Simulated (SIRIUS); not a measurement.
AlP under changes of volume

One of the cells (20.494 Å³/atom); the others are scaled copies at fixed shape and fractional positions:

```
P Al
1.0
     3.86348    0.00000    0.00000
    -1.93174    3.34587    0.00000
     0.00000    0.00000    6.34144
P Al
2 2
Direct
  0.66667 0.33333 0.87493
  0.33333 0.66667 0.37493
  0.66667 0.33333 0.50007
  0.33333 0.66667 0.00007
```

Measurements of this composition are mostly on another form, of space group No. 216.

| Quantity | Value |
| --- | --- |
| Program | SIRIUS 7.12.0 |
| Functional | PBEsol |
| Potentials or basis | all-electron FP-LAPW |
| Cutoff | 179 eV |
| Basis | apw+lo standard |
| k mesh | 8 × 8 × 4 |
| Occupations | fermi-dirac, width 0.05 eV |
| Spin | no spin polarisation |

```csv
volume (Å³/atom),energy over the lowest point (meV/atom),gap on the mesh (eV)
19.264,20.48,1.76
19.674,8.45,1.78
20.084,1.78,1.81
20.494,0.00,1.83
20.903,2.63,1.85
21.313,9.20,1.86
21.723,?,?
```

Q: What does the run at 21.723 Å³/atom give?

A: Energy over the lowest point 19.34 meV/atom; gap on the mesh 1.88 eV.

Worked out: A Birch-Murnaghan fit of order 3 (a polynomial in V^(-2/3)) to the other rows has its minimum at 20.45 Å³/atom with B0 = V·E''(V) = 87 GPa and B' = 4.1 at fixed shape and positions, which overstates the stiffness. It gives 19.39 meV/atom at 21.723 Å³/atom, against the run's 19.34. A straight line through the other rows of the gap, of slope 1.03 eV per unit of ln V, extrapolates to 1.89 eV, against the run's 1.88.

Energies are extrapolated to zero smearing.

A mesh can miss the band edges.

Timing: 7 timed runs behind this (PBEsol equation of state; inputs of 4 atoms) needed 1.8 to 2.3 min of wall time each (median 2.1 min), on one thread of Arm Neoverse V2. The hosts were shared, so the times are rough.
